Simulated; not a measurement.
PtF4: settings compared

Run with:

```bash
dft run input.yaml --threads 1 --pin off --max-ram 2560MiB --backend cpu --events-out ev --progress --plain --runs-dir out
```

input.yaml:

```yaml
crystal:
  lattice:
    - [0.0, 4.611745, 2.837386]
    - [0.0, -4.611745, 2.837386]
    - [4.763748, 0.0, -2.837386]
  atoms:
    - { symbol: Pt, position: [0.0, 0.0, 0.0] }
    - { symbol: Pt, position: [0.75, 0.25, 0.5] }
    - { symbol: F, position: [0.2787, 0.0055, 0.3182] }
    - { symbol: F, position: [0.6873, 0.9605, 0.6818] }
    - { symbol: F, position: [0.7105, 0.9373, 0.1818] }
    - { symbol: F, position: [0.7555, 0.5287, 0.8182] }
    - { symbol: F, position: [0.7701, 0.4919, 0.326] }
    - { symbol: F, position: [0.1659, 0.4441, 0.674] }
    - { symbol: F, position: [0.1941, 0.4159, 0.174] }
    - { symbol: F, position: [0.2419, 0.0201, 0.826] }
  symmetry: { tolerance: 0.0003 }
kpoints:
  mp_grid: { grid: [4, 4, 4], shift: [0, 0, 0] }
magnetization:
  spin_polarized: false
scf:
  occupations: { method: methfessel_paxton, width: 0.0989 }
hamiltonian:
  pseudopotentials: { kind: paw }
  xc: pbesol
total_charge: -1
basis:
  ecutwfc: 420
output:
  forces: true
  stress: true
  eigenvalues: true
```

Origin of the cell: a database entry, scaled a little.

Output of this run (shortened):

```
SCF iter   1: F=—  HF=-31154.041824 eV  Δρ=4.70e-2  dr2=1.32e0  defer=7
SCF iter   2: F=—  HF=-31153.801711 eV  S|Δr|=    0.00e0  Δρ=3.05e-2  dr2=5.86e-1  defer=85
SCF iter   3: F=—  HF=-31153.603666 eV  S|Δr|=    0.00e0  Δρ=7.50e-3  dr2=5.52e-2  defer=85
SCF iter   4: F=—  HF=-31153.600160 eV  S|Δr|=    0.00e0  Δρ=5.37e-3  dr2=2.72e-2  defer=85
SCF iter   5: F=—  HF=-31153.598901 eV  S|Δr|=    0.00e0  Δρ=3.48e-3  dr2=1.55e-2  defer=85
[… 2 lines left out …]
SCF iter   8: F=—  HF=-31153.595847 eV  S|Δr|=    0.00e0  Δρ=4.76e-4  dr2=2.02e-4  defer=85
SCF iter   9: F=—  HF=-31153.595816 eV  S|Δr|=    0.00e0  Δρ=1.90e-4  dr2=3.62e-5  defer=85
SCF iter  10: F=—  HF=-31153.595818 eV  S|Δr|=    0.00e0  Δρ=4.83e-5  dr2=1.85e-6  defer=85
SCF iter  11: F=—  HF=-31153.595817 eV  S|Δr|=    0.00e0  Δρ=1.45e-5  dr2=1.39e-7  defer=85
SCF iter  12: F=-31153.595817 eV  HF=-31153.595817 eV  S|Δr|=    0.00e0  Δρ=2.96e-6  dr2=5.39e-9
SCF 1 converged in 12 iterations: F = -31153.595817 eV  dr2 = 5.39e-9
SCF converged after 12 iterations
Stability not checked: this state was not tested for a lower state beside it, because cold or Methfessel-Paxton smearing, or corrected tetrahedra, fill the levels in a way that the test cannot read (fill_not_monotonic; […]
Free energy (F): -31153.595817 eV
Harris-Foulkes:  -31153.595817 eV  (|F-HF|=6.44e-9)
Internal energy: -31153.587817 eV  (E = F + TS)
E sigma→0 (E₀):  -31153.593817 eV
Entropy (-TS):   -0.008001 eV (-0.800 meV/atom)
Fermi energy:    7.755377 eV
--- Per-component energies (eV) ---
  E_band       = -1102.996330
  E_kinetic    = 2936.177701
  E_local      = -10359.558200  (includes V_loc(G=0)·N_el)
  E_nonlocal   = 1007.256868
  E_hartree    = 3920.170482
  E_xc         = -1150.790071
  E_vxc        = -1417.392007  (∫ρ·V_xc dr)
  E_paw        = -20184.325064  (= ΣΔE_a)
  E_vpaw       = -1109.842168  (= ΣTr[D̂ρ^β])
  E_aug_tail   = 0.016726  (compensation charges beyond the density's cutoff)
  E_ewald      = -7323.449762
  E_core_change = 0.913503  (= ΣΔE_core)
  E_smearing   = -0.008001  (= −TS)
  E_deformation_potential = -12.799219  (in the stress; not in F)
  Σ components = -31153.595817   (vs F -31153.595817, Δ=0.00e0)
--- Forces (eV/Å), atoms counted from 1 ---
[… 5 lines left out …]
  atom   6  F      0.971836    -0.799116     0.229948
  atom   7  F     -1.476696    -1.867342     2.478974
  atom   8  F      1.476696     1.867342     2.478974
  atom   9  F      1.476696    -1.867342     2.478974
  atom  10  F     -1.476696     1.867342     2.478974
  max |Σ_I F_I| component: 3.89e-5 eV/Å
--- Stress (GPa, compression-positive) ---
       18.814032       0.000000       0.000000
        0.000000      19.694041       0.000000
        0.000000       0.000000      17.565892
  P = ⅓ Tr σ = 18.6913 GPa (186.913 kbar)
```

The same input was run again with these changes:

1. `hamiltonian.dispersion` default → d3bjatm; `scf.mixing.preconditioner` default → resta
2. `scf.mixing.algorithm` default → msr1; `scf.mixing.beta` default → 0.1; `total_charge` -1 → 0; `accuracy` default → medium
3. `kpoints.mp_grid.grid` [4, 4, 4] → [6, 6, 6]; `scf.occupations.method` methfessel_paxton → fermi_dirac; `scf.occupations.width` 0.0989 → 0.005
4. `basis.ecutwfc` 420 → "44.1 Ry"

```tsv
run	end	SCF iterations	P (GPa)	max force component (eV/Å)	gap on mesh (eV)	moment (μB)	ΔE(σ→0) (meV/atom)
base	converged	12	–	5.418	–	–	0
1	converged	8	–	5.419	–	–	–
2	converged	9	8.40	3.518	1.43	–	–
3	converged	11	–	5.400	–	–	-0.27
4	converged	12	–	5.410	–	–	-5.82
```

Energies are compared only where functional, datasets, charge and starting cell are the same.

Caveats of the base run: charged cell with a uniform background, whose pressure depends on convention; no moments, though an odd count or open d shells may carry them; no spin-orbit coupling, though heavy elements are present; the k mesh is coarse if the cell is a metal.

The base run ran for 14 s on 1 thread of Arm Neoverse V1, with other jobs on the host, peak memory 0.38 GiB, from the program's own first density.
